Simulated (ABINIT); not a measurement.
# SiC (Moissanite 3C) (F-43m) in ABINIT: a series of runs

Aim: see how the results for SiC (Moissanite 3C) move with the level of theory and the settings. Levels: PBE, PBEsol. Tasks: single point, relaxation of cell and atoms.

Everything below comes from runs of ABINIT 10.8.3 (patched build). Logs are shortened: lines on timing, memory, paths and dates and some standing lists are left out, and cuts for length are marked. The log counts tension as positive stress, the text compression.

**What was measured.**

From “Insight into the structural, elastic and electronic properties of a new orthorhombic 6O-SiC polytype”, 2020, pmc:7200658, for a bulk crystal of SiC: band gap 2.4 eV (indirect).

The results are compared with them further down.

**1. Starting point**

The structure is cubic, space group F-43m (No. 216). Conventional cell: a = 4.358 Å, b = 4.358 Å, c = 4.358 Å, α = 90.00°, β = 90.00°, γ = 90.00°. Around Si (site symmetry -43m) lie 4 C at 1.89 Å. Around C (site symmetry -43m) lie 4 Si at 1.89 Å.

**2. Single point, PBE**

File run.abi:

```
pp_dirpath "./"
pseudos "Si.upf, C.upf"

acell 3.0815713524 3.0815713524 3.0815713524 Angstrom
rprim
     0.0000000000     0.7071067812     0.7071067812
     0.7071067812     0.0000000000     0.7071067812
     0.7071067812     0.7071067812     0.0000000000
ntypat 2
znucl 14 6
natom 2
typat 1 2
xred
     0.0000000000     0.0000000000     0.0000000000
     0.7500000000     0.7500000000     0.7500000000

ecut 31.0

kptopt 1
ngkpt 8 8 8
nshiftk 1
shiftk 0.0 0.0 0.0

ixc 11

nband 8
occopt 3
tsmear 0.00183747

nstep 100
tolvrs 1.0e-10

iomode 3
prtwf 0
prteig 0
prtebands 0
enunit 1
prtden 1
prtvha 1
prtvclmb 1
prtpot 1
prtelf 1
```

Potentials or basis: PseudoDojo NC SR PBE v0.4.1 standard.

Command:

```console
> abinit run.abi > log 2>&1
```

run.abo:

```text
.Version 10.8.3 of ABINIT
 Symmetries : space group F-4 3 m (#216); Bravais cF (face-center cubic)
================================================================================
 Values of the parameters that define the memory need of the present run
     intxc =       0    ionmov =       0      iscf =       7    lmnmax =       6
     lnmax =       6     mgfft =      30  mpssoang =       3    mqgrid =    3001
     natom =       2  nloc_mem =       1    nspden =       1   nspinor =       1
    nsppol =       1      nsym =      24    n1xccc =    2501    ntypat =       2
    occopt =       3   xclevel =       2
       mpw =        1174          nfft =       27000          nkpt =          29
================================================================================
================================================================================

--------------------------------------------------------------------------------
------------- Echo of variables that govern the present computation ------------
--------------------------------------------------------------------------------
 -outvars: echo values of preprocessed input variables --------
            acell      5.8233258935E+00  5.8233258935E+00  5.8233258935E+00 Bohr
              amu      2.80855000E+01  1.20110000E+01
             ecut      3.10000000E+01 Hartree
           enunit           1
              ixc          11
         kptrlatt        8    0    0      0    8    0      0    0    8
          kptrlen      4.65866071E+01
            natom           2
            nband           8
            ngfft          30      30      30
             nkpt          29
            nstep         100
             nsym          24
           ntypat           2
           occopt           3
        prtebands           0
           prteig           0
           prtelf           1
           prtpot           1
         prtvclmb           1
           prtvha           1
            prtwf           0
            rprim      0.0000000000E+00  7.0710678120E-01  7.0710678120E-01
                       7.0710678120E-01  0.0000000000E+00  7.0710678120E-01
                       7.0710678120E-01  7.0710678120E-01  0.0000000000E+00
          spgroup         216
           tolvrs      1.00000000E-10
           tsmear      1.83747000E-03 Hartree
            typat      1  2
           xangst      0.0000000000E+00  0.0000000000E+00  0.0000000000E+00
                       3.2685000001E+00  3.2685000001E+00  3.2685000001E+00
            xcart      0.0000000000E+00  0.0000000000E+00  0.0000000000E+00
                       6.1765698426E+00  6.1765698426E+00  6.1765698426E+00
             xred      0.0000000000E+00  0.0000000000E+00  0.0000000000E+00
                       7.5000000000E-01  7.5000000000E-01  7.5000000000E-01
            znucl       14.00000    6.00000

================================================================================

[... 103 lines left out ...]
- [  2.04349255E-30,   2.04349255E-30,  -6.13047766E-30, ]
force_length_stats: {min:   6.77749806E-30, max:   6.77749806E-30, mean:   6.77749806E-30, }
...

 Integrated electronic density in atomic spheres:
 ------------------------------------------------
 Atom  Sphere_radius  Integrated_density
    1        2.00000          1.95963340
    2        2.00000          4.25793464
================================================================================

 ----iterations are completed or convergence reached----

 Mean square residual over all n,k,spin=   15.987E-08; max=  14.362E-06
 reduced coordinates (array xred) for    2 atoms
       0.000000000000      0.000000000000      0.000000000000
       0.750000000000      0.750000000000      0.750000000000
 rms dE/dt=  2.3800E-29; max dE/dt=  3.3658E-29; dE/dt below (all hartree)
    1       0.000000000000      0.000000000000      0.000000000000
    2       0.000000000000      0.000000000000     -0.000000000000

 cartesian coordinates (angstrom) at end:
    1      0.00000000000000     0.00000000000000     0.00000000000000
    2      3.26850000005054     3.26850000005054     3.26850000005054

 cartesian forces (hartree/bohr) at end:
    1     -0.00000000000000    -0.00000000000000     0.00000000000000
    2      0.00000000000000     0.00000000000000    -0.00000000000000
 frms,max,avg= 3.9129903E-30 6.1304777E-30   0.000E+00  0.000E+00  0.000E+00 h/b

 cartesian forces (eV/Angstrom) at end:
    1     -0.00000000000000    -0.00000000000000     0.00000000000000
    2      0.00000000000000     0.00000000000000    -0.00000000000000
 frms,max,avg= 2.0121405E-28 3.1524184E-28   0.000E+00  0.000E+00  0.000E+00 e/A
 length scales=  5.823325893479  5.823325893479  5.823325893479 bohr
              =  3.081571352400  3.081571352400  3.081571352400 angstroms
 Fermi (or HOMO) energy (eV) =   7.52326   Average Vxc (eV)= -11.29177
 Eigenvalues (   eV  ) for nkpt=  29  k points:
 kpt#   1, nband=  8, wtk=  0.00195, kpt=  0.0000  0.0000  0.0000 (reduced coord)
  -8.57603    6.83871    6.83871    6.83871   13.05501   14.14741   14.14741   14.14741
 prteigrs : prtvol=0 or 1, do not print more k-points.

--- !EnergyTerms
iteration_state     : {dtset: 1, }
comment             : Components of total free energy in Hartree
kinetic             :  5.88408372832500E+00
hartree             :  1.16616034212513E+00
xc                  : -3.77849696722779E+00
Ewald energy        : -1.04656108773520E+01
psp_core            :  7.82414532471610E-01
local_psp           : -4.12248066202141E+00
non_local_psp       :  2.65225172518179E-01
internal            : -1.02687047311613E+01
'-kT*entropy'       : -9.15976073537792E-10
total_energy        : -1.02687047320773E+01
total_energy_eV     : -2.79425690710488E+02
band_energy         :  2.75614895649068E-01
...

 Cartesian components of stress tensor (hartree/bohr^3)
  sigma(1 1)= -5.81875562E-05  sigma(3 2)=  0.00000000E+00
  sigma(2 2)= -5.81875562E-05  sigma(3 1)=  0.00000000E+00
  sigma(3 3)= -5.81875562E-05  sigma(2 1)=  0.00000000E+00

-Cartesian components of stress tensor (GPa)         [Pressure=  1.7119E+00 GPa]
- sigma(1 1)= -1.71193701E+00  sigma(3 2)=  0.00000000E+00
- sigma(2 2)= -1.71193701E+00  sigma(3 1)=  0.00000000E+00
- sigma(3 3)= -1.71193701E+00  sigma(2 1)=  0.00000000E+00

== END DATASET(S) ==============================================================
================================================================================

 -outvars: echo values of variables after computation  --------
            acell      5.8233258935E+00  5.8233258935E+00  5.8233258935E+00 Bohr
           etotal     -1.0268704732E+01
            fcart     -2.0434925541E-30 -2.0434925541E-30  6.1304776624E-30
                       2.0434925541E-30  2.0434925541E-30 -6.1304776624E-30
            rprim      0.0000000000E+00  7.0710678120E-01  7.0710678120E-01
                       7.0710678120E-01  0.0000000000E+00  7.0710678120E-01
                       7.0710678120E-01  7.0710678120E-01  0.0000000000E+00
           strten     -5.8187556226E-05 -5.8187556226E-05 -5.8187556226E-05
                       0.0000000000E+00  0.0000000000E+00  0.0000000000E+00
           xangst      0.0000000000E+00  0.0000000000E+00  0.0000000000E+00
                       3.2685000001E+00  3.2685000001E+00  3.2685000001E+00
             xred      0.0000000000E+00  0.0000000000E+00  0.0000000000E+00
                       7.5000000000E-01  7.5000000000E-01  7.5000000000E-01
 Calculation completed.
```

Run time: 13 s. Hardware: 1 thread of Arm Neoverse N1, shared host; peak memory 0.06 GiB.

Results:

* Free energy: -279.4257 eV
* Band gap on the k mesh: 1.36 eV, indirect (least direct gap 4.55 eV)
* Valence electrons inside the program's atomic spheres: Si 1.96; C 4.26

Caveat: the cutoff is too short for stress, so the log's stress isn't used.

**3. Single point, PBEsol**

Changes to run.abi since step 2:

```diff
@@ -16,3 +16,3 @@
 
-ecut 31.0
+ecut 37.0
 
@@ -23,3 +23,3 @@
 
-ixc 11
+ixc -116133
 
@@ -27,3 +27,3 @@
 occopt 3
-tsmear 0.00183747
+tsmear 0.05 eV
 
@@ -36,3 +36,2 @@
 prtebands 0
-enunit 1
 prtden 1
```

Potentials or basis: PseudoDojo NC SR PBEsol v0.4.1 standard.

Command:

```console
> abinit run.abi > log 2>&1
```

run.abo:

```text
.Version 10.8.3 of ABINIT
 Symmetries : space group F-4 3 m (#216); Bravais cF (face-center cubic)
================================================================================
 Values of the parameters that define the memory need of the present run
     intxc =       0    ionmov =       0      iscf =       7    lmnmax =       6
     lnmax =       6     mgfft =      32  mpssoang =       3    mqgrid =    3001
     natom =       2  nloc_mem =       1    nspden =       1   nspinor =       1
    nsppol =       1      nsym =      24    n1xccc =    2501    ntypat =       2
    occopt =       3   xclevel =       2
       mpw =        1514          nfft =       32768          nkpt =          29
================================================================================
================================================================================

--------------------------------------------------------------------------------
------------- Echo of variables that govern the present computation ------------
--------------------------------------------------------------------------------
 -outvars: echo values of preprocessed input variables --------
            acell      5.8233258935E+00  5.8233258935E+00  5.8233258935E+00 Bohr
              amu      2.80855000E+01  1.20110000E+01
             ecut      3.70000000E+01 Hartree
              ixc     -116133
         kptrlatt        8    0    0      0    8    0      0    0    8
          kptrlen      4.65866071E+01
            natom           2
            nband           8
            ngfft          32      32      32
             nkpt          29
            nstep         100
             nsym          24
           ntypat           2
           occopt           3
        prtebands           0
           prteig           0
           prtelf           1
           prtpot           1
         prtvclmb           1
           prtvha           1
            prtwf           0
            rprim      0.0000000000E+00  7.0710678120E-01  7.0710678120E-01
                       7.0710678120E-01  0.0000000000E+00  7.0710678120E-01
                       7.0710678120E-01  7.0710678120E-01  0.0000000000E+00
          spgroup         216
           tolvrs      1.00000000E-10
           tsmear      1.83746611E-03 Hartree
[... 127 lines left out ...]
 rms dE/dt=  4.2073E-30; max dE/dt=  4.2073E-30; dE/dt below (all hartree)
    1      -0.000000000000     -0.000000000000      0.000000000000
    2      -0.000000000000     -0.000000000000      0.000000000000

 cartesian coordinates (angstrom) at end:
    1      0.00000000000000     0.00000000000000     0.00000000000000
    2      3.26850000005054     3.26850000005054     3.26850000005054

 cartesian forces (hartree/bohr) at end:
    1      0.00000000000000     0.00000000000000     0.00000000000000
    2      0.00000000000000     0.00000000000000     0.00000000000000
 frms,max,avg= 0.0000000E+00 0.0000000E+00   0.000E+00  0.000E+00  0.000E+00 h/b

 cartesian forces (eV/Angstrom) at end:
    1      0.00000000000000     0.00000000000000     0.00000000000000
    2      0.00000000000000     0.00000000000000     0.00000000000000
 frms,max,avg= 0.0000000E+00 0.0000000E+00   0.000E+00  0.000E+00  0.000E+00 e/A
 length scales=  5.823325893479  5.823325893479  5.823325893479 bohr
              =  3.081571352400  3.081571352400  3.081571352400 angstroms
 Fermi (or HOMO) energy (hartree) =   0.28244   Average Vxc (hartree)=  -0.42012
 Eigenvalues (hartree) for nkpt=  29  k points:
 kpt#   1, nband=  8, wtk=  0.00195, kpt=  0.0000  0.0000  0.0000 (reduced coord)
  -0.30778    0.25946    0.25946    0.25946    0.48631    0.52535    0.52535    0.52535
      occupation numbers for kpt#   1
   2.00000    1.99999    1.99999    1.99999    0.00000    0.00000    0.00000    0.00000
 prteigrs : prtvol=0 or 1, do not print more k-points.

--- !EnergyTerms
iteration_state     : {dtset: 1, }
comment             : Components of total free energy in Hartree
kinetic             :  5.86836504228639E+00
hartree             :  1.14619057963774E+00
xc                  : -3.75332141055164E+00
Ewald energy        : -1.04656108773520E+01
psp_core            :  6.99748146229056E-01
local_psp           : -4.05130551323623E+00
non_local_psp       :  3.00007344208469E-01
internal            : -1.02559266887783E+01
'-kT*entropy'       : -2.77587753356817E-09
total_energy        : -1.02559266915541E+01
total_energy_eV     : -2.79077982514346E+02
band_energy         :  3.35456591502940E-01
...

 Cartesian components of stress tensor (hartree/bohr^3)
  sigma(1 1)=  1.28969857E-05  sigma(3 2)=  0.00000000E+00
  sigma(2 2)=  1.28969857E-05  sigma(3 1)=  0.00000000E+00
  sigma(3 3)=  1.28969857E-05  sigma(2 1)=  0.00000000E+00

-Cartesian components of stress tensor (GPa)         [Pressure= -3.7944E-01 GPa]
- sigma(1 1)=  3.79442421E-01  sigma(3 2)=  0.00000000E+00
- sigma(2 2)=  3.79442421E-01  sigma(3 1)=  0.00000000E+00
- sigma(3 3)=  3.79442421E-01  sigma(2 1)=  0.00000000E+00

== END DATASET(S) ==============================================================
================================================================================

 -outvars: echo values of variables after computation  --------
            acell      5.8233258935E+00  5.8233258935E+00  5.8233258935E+00 Bohr
           etotal     -1.0255926692E+01
            fcart      0.0000000000E+00  0.0000000000E+00  0.0000000000E+00
                       0.0000000000E+00  0.0000000000E+00  0.0000000000E+00
            rprim      0.0000000000E+00  7.0710678120E-01  7.0710678120E-01
                       7.0710678120E-01  0.0000000000E+00  7.0710678120E-01
                       7.0710678120E-01  7.0710678120E-01  0.0000000000E+00
           strten      1.2896985744E-05  1.2896985744E-05  1.2896985744E-05
                       0.0000000000E+00  0.0000000000E+00  0.0000000000E+00
           xangst      0.0000000000E+00  0.0000000000E+00  0.0000000000E+00
                       3.2685000001E+00  3.2685000001E+00  3.2685000001E+00
             xred      0.0000000000E+00  0.0000000000E+00  0.0000000000E+00
                       7.5000000000E-01  7.5000000000E-01  7.5000000000E-01
 Calculation completed.
```

Run time: 10 s. Hardware: 1 thread of Intel Xeon at 2.70GHz, shared host; peak memory 0.06 GiB.

What came out:

- Free energy: -279.0780 eV
- Pressure: -0.4 GPa
- Band gap on the k mesh: 1.24 eV, indirect (least direct gap 4.46 eV)
- Valence electrons inside the program's atomic spheres: Si 1.93; C 4.21

Levels at points of the mesh, in eV from the valence-band top:
```csv
k point,band 1,band 2,band 3,band 4,band 5,band 6,band 7,band 8
"(0.00, 0.00, 0.00)",-15.44,0.00,0.00,0.00,6.17,7.24,7.24,7.24
"(0.50, 0.00, 0.00)",-11.83,-8.61,-1.06,-1.06,5.36,7.14,7.14,9.92
"(0.50, 0.50, 0.00)",-10.37,-7.85,-3.22,-3.22,1.24,4.20,13.92,13.92
```

(Part 1 of 2 ends here.)
